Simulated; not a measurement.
A crystal relaxed with r2SCAN in a plane-wave code has space group P6_3/mmc (No. 194) and a = 2.876 Å, c = 10.416 Å.

| atom | site | x | y | z |
| --- | --- | --- | --- | --- |
| Na | 2d | 0.6667 | 0.3333 | 0.2500 |
| Co | 2a | 0.0000 | 0.0000 | 0.5000 |
| Xx | 4f | 0.3333 | 0.6667 | 0.4054 |

With r2SCAN the valence top lies at Γ–M (0.33 of the way from Γ) and the conduction bottom at Γ–M (0.52 of the way from Γ), 1.72 eV higher; the smallest vertical gap, at Γ–M (0.50 of the way from Γ), is 1.81 eV. HSE06 gives an indirect gap of 4.04 eV, from Γ–M (0.33 of the way from Γ) to Γ–M (0.50 of the way from Γ); the least direct gap is 4.18 eV at Γ–M (0.50 of the way from Γ). PBE gives an indirect gap of 0.93 eV, from Γ–M (0.33 of the way from Γ) to Γ–M (0.50 of the way from Γ); the least direct gap is 1.00 eV at Γ–M (0.50 of the way from Γ). Meshes: r2SCAN 12×12×4, HSE06 6×6×2, PBE 12×12×4. r2SCAN's ε∞ is 6.6 along x and y, 3.4 along z.

Question: Which element is Xx?
A. S
B. Te
C. Se
D. O

Answer: D. Xx is O: NaCoO2 (P6_3/mmc) from a database of computed structures. Around Na lie 6 O at 2.32 Å; around Co lie 6 O at 1.93 Å; around O lie 3 Co at 1.93 Å and 3 Na at 2.32 Å.

No spin polarisation and no zero-point or thermal motion.

Where an edge lies off the special points, it is a point of the mesh or the k point where a search put PBE's edge or least direct gap, reused for the other functionals, whose own edges may lie a little apart.

The meshes of the hybrids are coarse, so their gaps aren't converged to the digits shown.

Timing: 7 timed runs behind this (inputs of 8 atoms) needed 5 s to 1.7 min of wall time each (median 19 s), on 4 threads of Arm Neoverse V1. Among them: PBE band structure, 5 s; r2SCAN single point, 7.6 s; PBE relaxation, 13 s; r2SCAN relaxation, 19 s; HSE06 single point, 63 s. Each time covers all that its run computed. The hosts were shared, and the program was a development build.
